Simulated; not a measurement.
Set up this calculation, as the native input.

| Property | Result |
| --- | --- |
| Task | band structure |
| Functional | PBEsol |
| Potentials or basis | built-in PAW |
| Cutoff | 420 eV (not typed: the program's choice for these potentials) |
| k mesh | 9 × 9 × 6 |
| Occupations | fermi-dirac, width 0.05 eV |
| Spin | no spin polarisation |
| Path | [["G", "X", "S", "R", "A", "Z", "G", "Y", "X1", "A1", "T", "Y"], ["Z", "T"]] |
| Points for each segment of the path | 14 |

Crystal: P2W.

```xyz
6
Lattice="1.5824 -5.5800 0.0000 1.5824 5.5800 0.0000 0.0000 0.0000 4.9732" Properties=species:S:1:pos:R:3 pbc="T T T"
W     1.5824    4.5405    2.4866
W     1.5824   -4.5405    0.0000
P     1.5824    2.2543    1.4935
P     1.5824   -2.2543    3.9801
P     1.5824    0.7823    3.0670
P     1.5824   -0.7823    0.5804
```

The input as run:

input.yaml

```yaml
crystal:
  lattice:
    - [1.58245, -5.57995, 0.0]
    - [1.58245, 5.57995, 0.0]
    - [0.0, 0.0, 4.9732]
  atoms:
    - { symbol: W, position: [0.09314, 0.90686, 0.5] }
    - { symbol: W, position: [0.90686, 0.09314, 0.0] }
    - { symbol: P, position: [0.298, 0.702, 0.3003] }
    - { symbol: P, position: [0.702, 0.298, 0.8003] }
    - { symbol: P, position: [0.4299, 0.5701, 0.6167] }
    - { symbol: P, position: [0.5701, 0.4299, 0.1167] }
hamiltonian:
  xc: pbesol
  pseudopotentials: { kind: paw }
kpoints:
  mp_grid: { grid: [9, 9, 6] }
  band_path:
    path:
      - [[0.0, 0.0, 0.0], [0.2701066347, 0.2701066347, 0.0], [0.0, 0.5, 0.0], [0.0, 0.5, 0.5], [0.2701066347, 0.2701066347, 0.5], [0.0, 0.0, 0.5], [0.0, 0.0, 0.0], [-0.5, 0.5, 0.0], [-0.2701066347, 0.7298933653, 0.0], [-0.2701066347, 0.7298933653, 0.5], [-0.5, 0.5, 0.5], [-0.5, 0.5, 0.0]]
      - [[0.0, 0.0, 0.5], [-0.5, 0.5, 0.5]]
    npoints: 14
scf:
  occupations: { method: fermi_dirac, width: 0.05 }
  n_extra_bands: 15
output:
  forces: true
  stress: true
  eigenvalues: true
  fatbands: true
  write_density: true
  write_potential: true
  elf: true
  volumetric_format: npy
```

Potentials or basis: built-in PAW.

Command:

```bash
$ dft run input.yaml --threads 2 --pin off --max-ram 5632MiB --backend cpu --events-out ev --progress --plain --runs-dir out
```

Results of the run:

* Pressure: -2.1 GPa
* Largest force: 0.193 eV/Å
* Band gap on the k mesh: none (metal or under the smearing width)

Caveat: spin-orbit coupling is left out, which moves the levels of the heavy elements; the PAW data sets come from PBE, with cores solved anew for the run's functional, which leaves a small shift of forces and pressure.

Run time: 54 s on 2 threads of Arm Neoverse V1 (shared host), peak memory 0.66 GiB.
